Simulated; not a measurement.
Crystal: ZnSiP2.

```
Zn P Si
1.0
    -2.68670    2.68670    5.23003
     2.68670   -2.68670    5.23003
     2.68670    2.68670   -5.23003
Zn P Si
2 4 2
Direct
  0.75000 0.25000 0.50000
  0.00000 0.00000 0.00000
  0.14230 0.62500 0.01730
  0.60770 0.12500 0.98270
  0.87500 0.85770 0.48270
  0.37500 0.39230 0.51730
  0.25000 0.75000 0.50000
  0.50000 0.50000 0.00000
```

The cell is a database's computed one.

Program: an electronic-structure code. Alike in all runs: task band structure; potentials or basis built-in PAW; no spin polarisation; cell as given.

Problem. Order these runs on this cell by their band gap on the k mesh, lowest first.
A. level r2SCAN; k mesh 5 × 5 × 5; cutoff (eV) 500; smearing fermi-dirac 0.05 eV; points for each segment of the path 10
B. level HSE06; k mesh 6 × 6 × 6; cutoff (eV) 420; smearing fixed; level hse06; run kind scf
C. level PBE0; k mesh 6 × 6 × 6; cutoff (eV) 420; smearing fixed; level pbe0; run kind scf
D. level LDA; k mesh 6 × 6 × 6; cutoff (eV) 420; smearing fixed; level lda; run kind scf
E. level revPBE; k mesh 5 × 5 × 5; cutoff (eV) 420; smearing fermi-dirac 0.05 eV; points for each segment of the path 10

Solution. D (1.19 eV), E (1.37 eV), A (1.56 eV), B (1.99 eV), C (2.65 eV).

A k mesh can miss the band edges.

Not every run made on this cell is shown here.

Time and hardware: 5 timed runs behind this (inputs of 8 atoms) needed 6.3 s to 2.3 min of wall time each (median 11 s), on 2 to 4 threads of AMD EPYC 7R13 (Zen 3) or Intel Xeon 6975P-C (Granite Rapids), plus one NVIDIA H100 GPU for 2 of the runs. The hosts were shared, so the times are rough. The program was a development build.
